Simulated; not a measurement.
This script for a band structure of TiO2, space group R-3m with the Python package of the program (0.2.0) holds a mistake.

The script, `bands.py`:
```python
'''Band structure of TiO2.'''

import dft as az
import matplotlib.pyplot as plt
import numpy as np
from pymatgen.core import Lattice, Structure
from pymatgen.io.ase import AseAtomsAdaptor

SMEARING = 'Fixed'
N_EMPTY = 8


def main() -> None:
    pmg_structure = Structure(
        Lattice([(1.497331, 0.864485, 6.981544), (-1.497331, 0.864485, 6.981544), (0.0, -1.728969, 6.981544)]),
        ['Ti', 'O', 'O'],
        [
            (0.0, 0.0, 0.0),
            (0.620467, 0.620467, 0.620467),
            (0.379533, 0.379533, 0.379533),
        ],
    )
    xtal = az.Crystal.from_ase(AseAtomsAdaptor.get_atoms(pmg_structure))

    # vertices of the path, as fractions of the reciprocal vectors
    path = [
        ('H_0', (0.5, -0.17689, 0.17689)),
        ('L', (0.5, 0.0, 0.0)),
        ('G', (0.0, 0.0, 0.0)),
        ('S_0', (0.33844, -0.33844, 0.0)),
    ]
    calc = (
        xtal.calculation()
        .basis(41 * az.Ry)
        .functional(az.Functional.PBESOL)
        .kpoints(8)
        .occupations(SMEARING)
        .band_structure([point for _, point in path], intervals=6)
        .scf(extra_bands=N_EMPTY)
    )
    history = []
    done = calc.session().plan().execute(on_event=lambda event: history.append(event['data']['dr2_ev']) if event['event'] == 'scf_iter' else None)
    summary = done.report
    print('density residual by iteration (eV):', ' '.join(f'{value:.1e}' for value in history[:40]))

    for key in ('converged', 'n_iterations', 'n_electrons', 'n_kpoints', 'n_pw', 'n_symmetry_ops', 'free_energy_ev', 'fermi_energy_ev'):
        print(f'{key:18s} {summary[key]}')

    bands = done.band_structure
    fermi = bands.fermi_energy_ev
    print(f'zero of the bands: {fermi:.3f} eV, the Fermi level found on the SCF mesh')
    reciprocal = 2 * np.pi * np.linalg.inv(done.lattice.cell_ang).T
    steps = np.linalg.norm(np.diff(bands.kpoints_frac @ reciprocal, axis=0), axis=1)
    distance = np.concatenate([[0], np.cumsum(steps)])
    fig, ax = plt.subplots(figsize=(5, 4))
    for channel, colour in zip(bands.channels, ('C0', 'C3')):
        ax.plot(distance, channel.eigenvalues_ev - fermi, colour, lw=1)
    ax.set_xticks(distance[::6], [label for label, _ in path])
    ax.set(ylim=(-8, 8), ylabel='E - E_F (eV)', xlim=(0, distance[-1]))
    ax.grid(axis='x')
    fig.savefig('bands.png', dpi=100)
    first = bands.channels[0].eigenvalues_ev - fermi
    near = np.argsort(np.abs(first.mean(axis=0)))[:4]
    for band in sorted(near):
        print(f'band {band + 1}: {first[:, band].min():.3f} to {first[:, band].max():.3f} eV')


if __name__ == '__main__':
    main()
```

```console
$ python bands.py
density residual by iteration (eV): 9.9e-02 2.2e-01 5.4e-03 8.2e-05 1.1e-05 4.8e-07 7.6e-09
converged          True
n_iterations       7
n_electrons        24.0
n_kpoints          65
n_pw               1593
n_symmetry_ops     12
free_energy_ev     -3599.4018661348828
fermi_energy_ev    1.2733699221963553
Traceback (most recent call last):
  File "bands.py", line 69, in <module>
    main()
    ~~~~^^
  File "bands.py", line 50, in main
    fermi = bands.fermi_energy_ev
            ^^^^^^^^^^^^^^^^^^^^^
AttributeError: 'builtin_function_or_method' object has no attribute 'fermi_energy_ev'
```

Why does it end like this?

The fault: a method is named but not called. The change:

```diff
--- before
+++ after
@@ -48,3 +48,3 @@
 
-    bands = done.band_structure
+    bands = done.band_structure()
     fermi = bands.fermi_energy_ev
```

With that change:

```console
$ python bands.py
density residual by iteration (eV): 9.9e-02 2.2e-01 5.4e-03 8.2e-05 1.1e-05 4.8e-07 7.6e-09
converged          True
n_iterations       7
n_electrons        24.0
n_kpoints          65
n_pw               1593
n_symmetry_ops     12
free_energy_ev     -3599.4018661348828
fermi_energy_ev    1.2733699221963553
zero of the bands: 1.273 eV, the Fermi level found on the SCF mesh
band 9: -3.602 to -2.060 eV
band 10: -2.031 to -0.568 eV
band 11: -1.743 to -0.166 eV
band 12: -1.064 to -0.004 eV
```

Notes:
- Total energies depend on the potentials; only differences at equal settings carry meaning. A total without «per atom» is that of the whole cell that was run.
- The run is spin-unpolarised.
- With fixed filling the reported Fermi level is the top filled level among the k-points of the SCF.
- Only differences from the Fermi energy are physical; the zero of the scale is a convention.
- This cell is a computed structure, which may not be the phase found in nature.
- Levels are Kohn-Sham eigenvalues on this mesh.
- Run time: 8.5 s on 1 thread of Arm Neoverse V1, on a shared host, peak memory 0.51 GiB.
